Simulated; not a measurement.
InCl3: what symmetry allows forces and stress to be

```
In Cl
1.0
     9.26344    0.00527    0.00000
    -4.62715    8.06308    0.00000
     0.00000    0.00000    3.25346
In Cl
2 6
Direct
  0.66518 0.33456 0.25000
  0.33482 0.66544 0.75000
  0.78441 0.21701 0.75000
  0.44165 0.21588 0.75000
  0.78893 0.57475 0.75000
  0.21559 0.78299 0.25000
  0.55835 0.78412 0.25000
  0.21107 0.42525 0.25000
```

Method: DFT PBE, scalar-relativistic, plane waves, PAW.

Cutoff 420 eV; k points 6×6×8 on the computed 8-atom cell (Γ-centred); Gaussian smearing, width 0.02 eV; no spin polarisation.

This distorted cell has space group P2_1/m, with 4 operations.

Problem. Without a calculation: in which directions can each atom feel a force?

Solution. A force must be left unchanged by every operation that keeps its atom in place, so it lies in the space that those operations leave fixed. Atoms that the group maps onto each other feel forces of one size.
```csv
atom,site symmetry,operations at the site,equivalent to atom,allowed force (Cartesian)
In1,m,2,1,"in the plane normal to (0.00, 0.00, 1.00)"
In2,m,2,1,"in the plane normal to (0.00, 0.00, 1.00)"
Cl3,m,2,3,"in the plane normal to (0.00, 0.00, 1.00)"
Cl4,m,2,4,"in the plane normal to (0.00, 0.00, 1.00)"
Cl5,m,2,5,"in the plane normal to (0.00, 0.00, 1.00)"
Cl6,m,2,3,"in the plane normal to (0.00, 0.00, 1.00)"
Cl7,m,2,4,"in the plane normal to (0.00, 0.00, 1.00)"
Cl8,m,2,5,"in the plane normal to (0.00, 0.00, 1.00)"
```

That leaves 8 independent force components of 24. A relaxation in this cell that keeps the symmetry moves the atoms in these directions alone.

Problem. And the stress tensor?

Solution. It must be invariant under the point group, which leaves 4 independent components: yz, xz vanish.

Problem. Do the computed values obey this?

Solution. Yes. Forces (eV/Å):
```
In1  0.841  0.713  0.000
In2 -0.841 -0.713  0.000
Cl3  0.799 -0.323  0.000
Cl4 -1.624 -0.804  0.000
Cl5 -0.056  0.396  0.000
Cl6 -0.799  0.323  0.000
Cl7  1.624  0.804  0.000
Cl8  0.056 -0.396  0.000
```

Stress (GPa, compression positive, xx yy zz yz xz xy): 5.69 3.10 9.75 0.00 0.00 0.98. The program imposes the same operations on density, forces and stress, so this confirms the analysis and is no independent test of the calculation.

The cell holds chains, and where no dispersion correction was added their binding is poorly described.

Timing: the PBE single point behind this (8 atoms in its input) took 66 s on one thread (processor not recorded). The program was a development build.
